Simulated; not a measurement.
BaIF: reading a single point

```yaml
crystal:
  lattice:
    - [4.66384, 0.00000, 0.00000]
    - [0.00000, 4.66384, 0.00000]
    - [0.00000, 0.00000, 7.97884]
  atoms:
    - { symbol: Ba, position: [0.25000, 0.25000, 0.17040] }
    - { symbol: Ba, position: [0.75000, 0.75000, 0.82960] }
    - { symbol: I, position: [0.25000, 0.25000, 0.65220] }
    - { symbol: I, position: [0.75000, 0.75000, 0.34780] }
    - { symbol: F, position: [0.75000, 0.25000, 0.00000] }
    - { symbol: F, position: [0.25000, 0.75000, 0.00000] }
```

Method: r2SCAN, no spin polarisation; PAW, plane waves to 500 eV, 6×6×4 Γ-centred mesh, fermi-dirac occupations (width 0.0858 eV), atoms fixed.

Question: Is the cell too large or too small?

Answer: The pressure is 0.3 GPa (compression positive), so with the atoms held at these fractions the cell is close to zero pressure.

Question: Is it stable against the elements?

Answer: -3.20 eV an atom against the elements' usual phases (free molecules for gases, crystals otherwise, with no correction for O₂ or N₂), so it is bound against them; other compounds may still compete. Relaxing would lower it.

Question: What do density and ELF say about some of the short contacts?

Answer: Ba–F at 2.70 Å: least valence density 0.19 e/Å³ and ELF 0.07 there, a closed-shell (ionic or weak) contact. I–Ba at 3.59 Å: least valence density 0.10 e/Å³ and ELF 0.08 there, a closed-shell (ionic or weak) contact. I–F at 3.62 Å: least valence density 0.05 e/Å³ and ELF 0.03 there, a closed-shell (ionic or weak) contact. These are pseudo-fields; inside the PAW spheres they differ from the all-electron ones.

Question: Metal or insulator? Give the gap.

Answer: The gap is 4.45 eV, direct at the points sampled.

Origin: a database entry at a rescaled volume. Caveats: no spin-orbit coupling, which can shift this gap by tenths of an eV.

The run behind this (6 atoms in its input) took 1.7 min on one thread (processor not recorded). The program was a development build.
